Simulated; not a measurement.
# Rb2LiGaF6 — Rb-85 NMR of the central transition

Cell: a computed structure from the Materials Project (it need not be an observed phase).

Space group R-3m:H (No. 166); a = 5.9668, c = 29.0364 Å, γ = 120.00°.

```csv
site,Wyckoff,site symmetry,x,y,z
Rb1,6c,3m,0.0000,0.0000,0.7171
Rb3,6c,3m,0.0000,0.0000,0.8724
Li,6c,3m,0.0000,0.0000,0.4041
Ga7,3b,-3m,0.0000,0.0000,0.5000
Ga8,3a,-3m,0.0000,0.0000,0.0000
F9,18h,.m,0.3562,0.1781,0.3713
F15,18h,.m,0.1473,0.2946,0.4594
```

One atom of each set is listed; the run and its k-mesh use a cell of 20 atoms with edges of 10.27, 10.27, 10.27 Å.

Level of theory: DFT, PBE, plane waves and PAW, scalar-relativistic, 420 eV cutoff, Γ-centred 5×5×5 k-points, Fermi–Dirac smearing 0.02 eV.

Rb-85 has I = 5/2 and Q = 276.0 mb (Pyykkö 2018); at 28.2 T its Larmor frequency is ν₀ = 116.3 MHz. Only the quadrupole interaction is simulated: positions count from each site's isotropic chemical shift, and J coupling is left out, as are shift anisotropy and dipolar coupling, which fast spinning averages.

The Rb sites: Rb1 (2 atoms; 12 F at 2.92–3.16 Å); Rb3 (2 atoms; 12 F at 2.99–3.06 Å).

Fitted components of the simulated spectrum:

```
component  |C_Q| (MHz)     η
        A         4.11  0.00
        B         5.74  0.00
```

Q: Which site most likely gives which component?

A: By the calculation, A is Rb3, B is Rb1. An axis of threefold or higher order runs through Rb3 and Rb1, so V_zz lies along it and η is zero. Like point charges on the first shell alone (each adding as 1/d³) would give the same order.

Without spin–orbit coupling (the program notes it for Rb) the gradients can shift by some per cent, and by up to a factor of two, as the program warns.

The run behind this (20 atoms in its input) needed 53 s of wall time on one thread of Arm Neoverse V1. Launch command: `dft run input.yaml --threads 1 --pin off --max-ram 2560MiB --backend cpu --events-out ev --progress --plain --runs-dir out`. The host was shared with other jobs. The program was a development build.
